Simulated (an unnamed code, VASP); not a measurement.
# NiWO4 in two plane-wave programs, part 2 of 2

Wanted: the spread between two codes on one cell, functional and k mesh. The two relaxations start from unlike cells of this crystal (the structure described is the unnamed code's start), so only their ends are compared.

VASP 6.6.1 and the unnamed code.

So far: Set-up; the unnamed code: relaxation of cell and atoms, LDA.

In doubt: warnings of the run leave room for a lower electronic state (step 2), so energies may not be the lowest and differences between runs may mislead.

## Step 3: VASP: relaxation of cell and atoms, LDA

Level of this step: LDA, spin-polarised from a ferromagnetic start; plane waves and PAW (Ni, W, O) (VASP).

Its own start cell and the same functional (in two slightly different forms), mesh and smearing now go to VASP, with its own data sets.

Lines of VASP's logs that name or quote its potential files are left out.

Input file INCAR:

```
SYSTEM = NiWO4
PREC = Accurate
ENCUT = 600
EDIFF = 1E-07
NELM = 200
ISMEAR = -1
SIGMA = 0.05
LREAL = .FALSE.
ALGO = Normal
GGA = PW92
NBANDS = 61
ISPIN = 2
MAGMOM = 1.43 1.43 0.04 0.04 0.08 0.08 0.08 0.08 0.12 0.12 0.12 0.12
LASPH = .TRUE.
LMAXMIX = 4
LORBIT = 11
LWAVE = .FALSE.
LCHARG = .FALSE.
ISIF = 3
IBRION = 2
NSW = 80
EDIFFG = -0.005
GGA_COMPAT = .FALSE.
NELMIN = 4
KPAR = 2
```

Input file POSCAR:

```
NiWO4
1.0
    4.4538437337      0.0000000000      0.0079806695
    0.0000000000      5.5474898758      0.0000000000
    0.0055866491      0.0000000000      4.8605089987
Ni W O
2 2 8
Direct
    0.5000000544      0.6510607483      0.2500000509
    0.5000000544      0.3489392517      0.7500000509
    0.0000000544      0.1766221548      0.2500000509
    0.0000000544      0.8233778452      0.7500000509
    0.2278376902      0.1111862237      0.9245209590
    0.7721624185      0.1111862237      0.5754791428
    0.7721624185      0.8888137763      0.0754791428
    0.2278376902      0.8888137763      0.4245209590
    0.2649707466      0.3819839088      0.4098106118
    0.7350293622      0.3819839088      0.0901894900
    0.7350293622      0.6180160912      0.5901894900
    0.2649707466      0.6180160912      0.9098106118
```

Input file KPOINTS:

```
Automatic mesh
0
Gamma
6 5 6
0 0 0
```

PAW data sets: Ni, W and O (LDA family, release 64).

The run is started by

```console
> mpirun -np 2 vasp_std
```

Numbers of over 12 decimals in the logs are rounded to 6 here.

Log:

```text
[banner, memory and clock lines left out]
running    2 mpi-ranks, on    1 nodes
 distrk:  each k-point on    1 cores,    2 groups
 distr:  one band on    1 cores,    1 groups

 POSCAR found type information on POSCAR NiW O
 POSCAR found :  3 types and      12 ions
|                                                                             |
|               ----> ADVICE to this user running VASP <----                  |
|                                                                             |
|     You enforced a specific xc type in the INCAR file but a different       |
|     [... a line on the potential file left out ...]
|     I HOPE YOU KNOW WHAT YOU ARE DOING!                                     |
|                                                                             |

 LDA part: xc-table for (Slater(with rela. corr.)+PW92), standard interpolation
 POSCAR, INCAR and KPOINTS ok, starting setup
 FFT: planning ... GRIDC
 FFT: planning ... GRID_SOFT
 FFT: planning ... GRID
 WAVECAR not read
 entering main loop
       N       E                     dE             d eps       ncg     rms          rms(c)
DAV:   1     0.907638030986E+03    0.90764E+03   -0.40092E+04 14640   0.161E+03
DAV:   2     0.480571256469E+01   -0.90283E+03   -0.81080E+03 15415   0.442E+02
DAV:   3    -0.124089869948E+03   -0.12890E+03   -0.12132E+03 16421   0.172E+02
DAV:   4    -0.129397636039E+03   -0.53078E+01   -0.52304E+01 17667   0.369E+01
DAV:   5    -0.129501129025E+03   -0.10349E+00   -0.10320E+00 17539   0.545E+00    0.814E+01
DAV:   6    -0.110833698456E+03    0.18667E+02   -0.86263E+01 21375   0.774E+01    0.363E+01
DAV:   7    -0.110881153604E+03   -0.47455E-01   -0.32153E+01 18517   0.132E+02    0.369E+01
DAV:   8    -0.109071902357E+03    0.18093E+01   -0.44770E+01 21052   0.551E+01    0.270E+01
DAV:   9    -0.107340004502E+03    0.17319E+01   -0.27698E+00 21220   0.234E+01    0.798E+00
DAV:  10    -0.107224979120E+03    0.11503E+00   -0.36963E-01 19776   0.451E+00    0.405E+00
DAV:  11    -0.107233733179E+03   -0.87541E-02   -0.10565E-01 21212   0.365E+00    0.301E+00
DAV:  12    -0.107238998961E+03   -0.52658E-02   -0.46511E-02 22328   0.257E+00    0.112E+00
DAV:  13    -0.107239800938E+03   -0.80198E-03   -0.16149E-02 20259   0.113E+00    0.861E-01
DAV:  14    -0.107237227495E+03    0.25734E-02   -0.51511E-03 21198   0.107E+00    0.407E-01
DAV:  15    -0.107237399242E+03   -0.17175E-03   -0.16369E-03 21660   0.412E-01    0.236E-01
DAV:  16    -0.107237391559E+03    0.76834E-05   -0.48285E-04 21747   0.274E-01    0.168E-01
DAV:  17    -0.107237434881E+03   -0.43322E-04   -0.15840E-04 19494   0.104E-01    0.801E-02
DAV:  18    -0.107237406202E+03    0.28679E-04   -0.22813E-05 21040   0.695E-02    0.300E-02
DAV:  19    -0.107237388299E+03    0.17903E-04   -0.35756E-05 21934   0.750E-02    0.496E-02
DAV:  20    -0.107237395118E+03   -0.68190E-05   -0.98789E-06 20234   0.233E-02    0.217E-02
DAV:  21    -0.107237396281E+03   -0.11631E-05   -0.19363E-06 20808   0.181E-02    0.327E-03
DAV:  22    -0.107237396306E+03   -0.24356E-07   -0.34132E-07 12728   0.372E-03
   1 F= -.10723740E+03 E0= -.10723214E+03  d E =-.107237E+03  mag=     3.9232
[...]
2 F= -.10723739E+03 E0= -.10723215E+03  d E =0.928125E-05  mag=     3.9237
[...]
3 F= -.10723741E+03 E0= -.10723216E+03  d E =-.112259E-04  mag=     3.9234
[...]
4 F= -.10723741E+03 E0= -.10723222E+03  d E =-.542888E-05  mag=     3.9245
 trial-energy change:   -0.000005  1 .order   -0.000007   -0.000020    0.000006
 step:   0.6163(harm=  0.6814)  dis= 0.00025  next Energy=  -107.237414 (dE=-0.642E-05)
 bond charge predicted
       N       E                     dE             d eps       ncg     rms          rms(c)
DAV:   1    -0.107237415448E+03   -0.24453E-05   -0.48579E-04 14750   0.103E-01    0.132E-02
DAV:   2    -0.107237415164E+03    0.28371E-06   -0.19700E-05 20872   0.383E-02    0.118E-02
DAV:   3    -0.107237414344E+03    0.82029E-06   -0.30740E-06 21022   0.284E-02    0.709E-03
DAV:   4    -0.107237414111E+03    0.23320E-06   -0.62079E-07 17652   0.742E-03    0.372E-03
DAV:   5    -0.107237414064E+03    0.47125E-07   -0.77809E-08  8705   0.305E-03
   5 F= -.10723741E+03 E0= -.10723220E+03  d E =-.653219E-05  mag=     3.9242
 curvature:  -0.44 expect dE=-0.278E-05 dE for cont linesearch -0.540E-09
 trial: gam= 0.18091 g(F)=  0.222E-05 g(S)=  0.414E-05 ort =-0.198E-06 (trialstep = 0.836E+00)
 search vector abs. value=  0.733E-05
 reached required accuracy - stopping structural energy minimisation
```

OUTCAR, selected parts (step 3):

```text
ion  position               nearest neighbor table
   1  0.500  0.651  0.250-  12 1.97  11 1.97   7 1.98   8 1.98   9 1.98  10 1.98   2 2.95   2 2.95

  LATTYP: Found a simple monoclinic cell.
 ALAT       =     4.4538508838
 B/A-ratio  =     1.2455490811
 C/A-ratio  =     1.0913055547
 COS(beta)  =    -0.0029412504

 Subroutine GETGRP returns: Found  4 space group operations
 (whereof  2 operations were pure point group operations)

The static configuration has the point symmetry S_2 .
 The point group associated with its full space group is C_2h.

 Found     60 irreducible k-points:

   k-points           NKPTS =     60   k-points in BZ     NKDIM =     60   number of bands    NBANDS=     61

   dimension x,y,z NGX =    36 NGY =   48 NGZ =   40
   dimension x,y,z NGXF=    72 NGYF=   96 NGZF=   80

   ENCUT  =  600.0 eV  44.10 Ry    6.64 a.u.   8.90 11.08  9.71*2*pi/ulx,y,z

   NELECT =      80.0000    total number of electrons

 k-points in reciprocal lattice and weights: Automatic mesh
   0.00000000  0.00000000  0.00000000       0.006
   0.16666667  0.00000000  0.00000000       0.011
   0.33333333  0.00000000  0.00000000       0.011
   0.50000000  0.00000000 -0.00000000       0.006
   0.00000000  0.20000000  0.00000000       0.011
   0.16666667  0.20000000  0.00000000       0.022
   0.33333333  0.20000000  0.00000000       0.022
   0.50000000  0.20000000 -0.00000000       0.011
   0.00000000  0.40000000  0.00000000       0.011
[...]
0.33333333  0.40000000  0.50000000       0.022
   0.50000000  0.40000000  0.50000000       0.011

 average (electrostatic) potential at core
       1 -86.3261       2 -86.3261       3 -42.6489       4 -42.6489       5 -71.3580
       6 -71.3580       7 -71.3580       8 -71.3580       9 -71.7061      10 -71.7061
      11 -71.7061      12 -71.7061

 E-fermi :   5.1999

 spin component 1
 k-point     1 :       0.0000    0.0000    0.0000
  band No.  band energies     occupation
    ...
     38       3.7493      1.00000
     39       3.9212      1.00000
     40       4.0436      1.00000
     41       4.3102      1.00000
     42       5.0464      0.95558
     43       6.8194      0.00000
     44       7.0922      0.00000
     45       7.4950      0.00000
     46       7.5256      0.00000
     47       8.0924      0.00000
    ...

 k-point     2 :       0.1667    0.0000    0.0000
  band No.  band energies     occupation
    ...
     38       3.6967      1.00000
     39       4.1463      1.00000
     40       4.2567      1.00000
     41       4.4084      1.00000
     42       4.9563      0.99239
     43       6.8470      0.00000
     44       7.0398      0.00000
     45       7.4449      0.00000
     46       7.4750      0.00000
     47       8.1384      0.00000
    ...

 k-point     3 :       0.3333    0.0000    0.0000
  band No.  band energies     occupation
    ...
     38       3.7420      1.00000
     39       4.3423      1.00000
     40       4.4198      1.00000
     41       4.7842      0.99975
     42       4.8086      0.99960
     43       6.8930      0.00000
     44       6.9597      0.00000
     45       7.2602      0.00000
     46       7.4661      0.00000
     47       7.9274      0.00000
    ...

 k-point     4 :       0.5000    0.0000   -0.0000
  band No.  band energies     occupation
    ...
     38       3.8374      1.00000
     39       4.4328      1.00000
     40       4.4698      1.00000
     41       4.6723      0.99997
     42       4.9929      0.98431
     43       6.9088      0.00000
     44       6.9515      0.00000
     45       7.1452      0.00000
     46       7.5938      0.00000
     47       7.6415      0.00000
    ...

 k-point     5 :       0.0000    0.2000    0.0000
  band No.  band energies     occupation
    ...
     38       3.5992      1.00000
     39       4.1237      1.00000
     40       4.3216      1.00000
     41       4.4141      1.00000
     42       5.0386      0.96176
     43       6.8896      0.00000
     44       7.0702      0.00000
     45       7.1753      0.00000
     46       7.7612      0.00000
     47       8.1350      0.00000
    ...

 k-point     6 :       0.1667    0.2000    0.0000
  band No.  band energies     occupation
    ...
     38       3.7336      1.00000
     39       4.0401      1.00000
     40       4.4173      1.00000
     41       4.6117      0.99999
     42       4.9100      0.99698
     43       6.9190      0.00000
     44       7.0190      0.00000
     45       7.1673      0.00000
     46       7.7535      0.00000
     47       8.1074      0.00000
    ...

  Total       -0.0240329     -0.0058590     -0.0201086      0.0000000      0.0000000      0.0025454
  in kB       -0.3205031     -0.0781352     -0.2681685      0.0000000      0.0000000      0.0339453
  external PRESSURE =      -0.2222689 kB  Pullay stress =       0.0000000 kB

  energy-cutoff  :      600.00
  volume of cell :      120.14
      direct lattice vectors                 reciprocal lattice vectors
     4.453832286  0.000000000  0.008280468     0.224526250  0.000000000 -0.000273104
     0.000000000  5.548801288  0.000000000     0.000000000  0.180219105  0.000000000
     0.005913061  0.000000000  4.861293007    -0.000382446  0.000000000  0.205707054

 POSITION                                       TOTAL-FORCE (eV/Angst)
 -----------------------------------------------------------------------------------
      2.22839      3.61267      1.21946        -0.000000     -0.001785      0.000000
      2.23135      1.93613      3.65011        -0.000000      0.001785      0.000000
      0.00148      0.97999      1.21532        -0.000000     -0.003804      0.000000
      0.00444      4.56882      3.64597        -0.000000      0.003804      0.000000
      1.02023      0.61710      4.49635        -0.000613     -0.000401      0.000442
      3.44247      0.61710      2.80387         0.000613     -0.000401     -0.000442
      3.43951      4.93170      0.37322         0.000613      0.000401     -0.000442
      1.01728      4.93170      2.06571        -0.000613      0.000401      0.000442
      1.18225      2.11943      1.99447        -0.000621     -0.000460      0.001161
      3.27454      2.11943      0.44446         0.000621     -0.000460     -0.001161
      3.27750      3.42937      2.87510         0.000621      0.000460     -0.001161
      1.18521      3.42937      4.42512        -0.000621      0.000460      0.001161
 -----------------------------------------------------------------------------------
    total drift:                               -0.001116     -0.000075     -0.001108

  FREE ENERGIE OF THE ION-ELECTRON SYSTEM (eV)
  ---------------------------------------------------
  free  energy   TOTEN  =      -107.2374140636 eV

  energy  without entropy=     -107.2269881375  energy(sigma->0) =     -107.23220110

 reached required accuracy - stopping structural energy minimisation

 total charge
# of ion       s       p       d       tot
------------------------------------------
    1        0.376   0.528   8.248   9.152
    2        0.376   0.528   8.248   9.152
    3        0.727   1.084   4.248   6.059
    4        0.727   1.084   4.248   6.059
    5        1.553   3.484   0.000   5.037
    6        1.553   3.484   0.000   5.037
    7        1.553   3.484   0.000   5.037
    8        1.553   3.484   0.000   5.037
    9        1.558   3.465   0.000   5.023
   10        1.558   3.465   0.000   5.023
   11        1.558   3.465   0.000   5.023
   12        1.558   3.465   0.000   5.023
--------------------------------------------------
tot         14.650  31.021  24.993  70.663

 magnetization (x)
# of ion       s       p       d       tot
------------------------------------------
    1        0.001   0.003   1.411   1.414
    2        0.001   0.003   1.411   1.414
    3        0.005   0.010   0.094   0.109
    4        0.005   0.010   0.094   0.109
    5        0.007   0.067   0.000   0.074
    6        0.007   0.067   0.000   0.074
    7        0.007   0.067   0.000   0.074
    8        0.007   0.067   0.000   0.074
    9        0.013   0.103   0.000   0.116
   10        0.013   0.103   0.000   0.116
   11        0.013   0.103   0.000   0.116
   12        0.013   0.103   0.000   0.116
--------------------------------------------------
tot          0.093   0.703   3.008   3.805

[... 6 further parts left out ...]
```

CONTCAR:

```
NiWO4
   1.00000000000000
     4.4538322861842676    0.0000000000000000    0.0082804677425489
     0.0000000000000000    5.5488012881422666    0.0000000000000000
     0.0059130606935495    0.0000000000000000    4.8612930069650346
  Ni              W               O
     2     2     8
Direct
     0.5000000543999974    0.6510723470139468    0.2500000508999989
     0.5000000543999974    0.3489276529860532    0.7500000508999989
     0.0000000543999974    0.1766122011935769    0.2500000508999989
     0.0000000543999974    0.8233877988064231    0.7500000508999989
     0.2278414794901184    0.1112130282314006    0.9245413410202173
     0.7721586292098817    0.1112130282314006    0.5754587607797804
     0.7721586292098817    0.8887869717685993    0.0754587607797804
     0.2278414794901184    0.8887869717685993    0.4245413410202174
     0.2649016293908696    0.3819611649620270    0.4098242261285642
     0.7350984794091323    0.3819611649620270    0.0901758756714335
     0.7350984794091323    0.6180388350379732    0.5901758756714335
     0.2649016293908696    0.6180388350379732    0.9098242261285643
```

The magnetic state follows from one typed start and may not be the lowest. Oxides and halides of Ni are often magnetic insulators, and a metal at this level, without U or exact exchange, may be an artefact. The run keeps the 4 symmetry operations of its start, so it cannot find a distortion of lower symmetry.

## Step 4: Side by side

Known differences besides the potentials themselves: VASP starts from the moments at which the unnamed code ended; the data sets hold 112 valence electrons in the unnamed code (on its default PAW (the set named soft_2) files) and 80 in VASP; the cutoff is 420 eV in the unnamed code and 600 eV in VASP; VASP's log shows a relativistic correction to its local exchange, the unnamed code's none; the unnamed code adds a Pulay correction to the stress that steers its cell, VASP none; site moments are counted in spheres of each program's own size. Total energies have different zeros and are not compared.

The two programs side by side:

| quantity | unnamed code | VASP | difference |
| --- | --- | --- | --- |
| volume (Å³) | 120.17 | 120.14 | +0.03 % |
| edge a after relaxation, in the typed setting (Å) | 4.458 | 4.454 | +0.10 % |
| edge b after relaxation, in the typed setting (Å) | 5.553 | 5.549 | +0.07 % |
| edge c after relaxation, in the typed setting (Å) | 4.855 | 4.861 | -0.14 % |
| total moment (μB) | 3.96 | 3.92 | +0.04 |
| moment on Ni1 (μB) | 1.43 | 1.41 | +0.02 |
| moment on Ni2 (μB) | 1.43 | 1.41 | +0.02 |
| moment on O10 (μB) | 0.12 | 0.12 | 0.00 |
| moment on O9 (μB) | 0.12 | 0.12 | 0.00 |
| moment on O12 (μB) | 0.12 | 0.12 | 0.00 |
| moment on O11 (μB) | 0.12 | 0.12 | 0.00 |
| moment on W3 (μB) | 0.04 | 0.11 | -0.07 |
| moment on W4 (μB) | 0.04 | 0.11 | -0.07 |

## Step 5: Results

| Property | Result |
| --- | --- |
| difference in edge c after relaxation, in the typed setting (relaxation of cell and atoms, LDA) | -0.14 % |

The difference in edge c after relaxation, in the typed setting is -0.14 % (relaxation of cell and atoms, LDA), within the 1.2 % picked in this series as the mark of a large difference, as far as the stopping tolerances let one tell. The data sets hold unlike numbers of valence electrons (112 in the unnamed code and 80 in VASP), so part of the differences may come from the potentials. How closely two codes agree says nothing of how well the functional describes the real material.

[Lines on the potential files, build, host, timing and source positions are cut from VASP's logs without a mark.]

[Logs are printed without paths, hosts, clocks, repeated set-up lines and the standing remarks that a program may print on its own settings, such as how far it seeks lower states.]

[Hosts, paths, dates, database ids (printed as entryN), source tags and the programs' standing remarks are cut or masked in the printed files.]

[VASP runs that did not converge can be left out without a line of their own.]
